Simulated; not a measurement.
Li14P2N6O3: 17O NMR of the central transition

Cell: a Materials Project structure (computed, not necessarily an observed phase), taken as it stands.

Space group P-3 (No. 147); a = 5.6986, c = 8.0720 Å, γ = 120.00°.

| site | Wyckoff | site symmetry | x | y | z |
| --- | --- | --- | --- | --- | --- |
| Li1 | 6g | 1 | 0.3784 | 0.0827 | 0.0910 |
| Li7 | 6g | 1 | 0.0429 | 0.3528 | 0.5892 |
| Li13 | 2c | 3.. | 0.0000 | 0.0000 | 0.2497 |
| P | 2d | 3.. | 0.6667 | 0.3333 | 0.7741 |
| N | 6g | 1 | 0.3769 | 0.0713 | 0.8258 |
| O23 | 2d | 3.. | 0.6667 | 0.3333 | 0.5536 |
| O25 | 1b | -3.. | 0.0000 | 0.0000 | 0.5000 |

One atom of each set is listed.

Method: Kohn–Sham DFT, PBE, plane waves and PAW, scalar-relativistic, 420 eV cutoff, Γ-centred 5×5×3 k-points, Fermi–Dirac smearing 0.02 eV.

17O has I = 5/2 and Q = -25.58 mb (Pyykkö 2018); at 23.5 T its Larmor frequency is ν₀ = 135.7 MHz. Only the quadrupole interaction is simulated: positions count from each site's isotropic chemical shift, and J coupling is left out, as are shift anisotropy and dipolar coupling, which fast spinning averages.

(1) Give C_Q, η, the quadrupolar product P_Q = |C_Q|(1 + η²/3)^½, the second-order isotropic shift and the breadth of the pattern (fast magic-angle spinning) for each O site.

Answers

(1) 

```
site                         first shell  C_Q (MHz)     η  P_Q (MHz)  δ_QIS (ppm)  breadth (kHz)
 O23  1 P at 1.78 Å, 6 Li at 2.08–2.11 Å      -4.59  0.00       4.59        -6.86           1.99
 O25                 8 Li at 2.02–2.03 Å      0.717  0.00      0.717       -0.168         0.0487
```

δ_QIS = −(ν_Q²/30ν₀²)[I(I+1) − 3/4](1 + η²/3) × 10⁶ ppm with ν_Q = 3|C_Q|/[2I(2I−1)]; it falls as 1/B₀² in ppm, and the breadth as 1/B₀ in kHz.

An axis of threefold or higher order runs through O23 and O25, so V_zz lies along it and η is zero.

The run behind this (25 atoms in its input) took 30 s on one thread of Arm Neoverse V1. The command was `dft run input.yaml --threads 1 --pin off --max-ram 2560MiB --backend cpu --events-out ev --progress --plain --runs-dir out`. The host was shared, and the program was a development build.
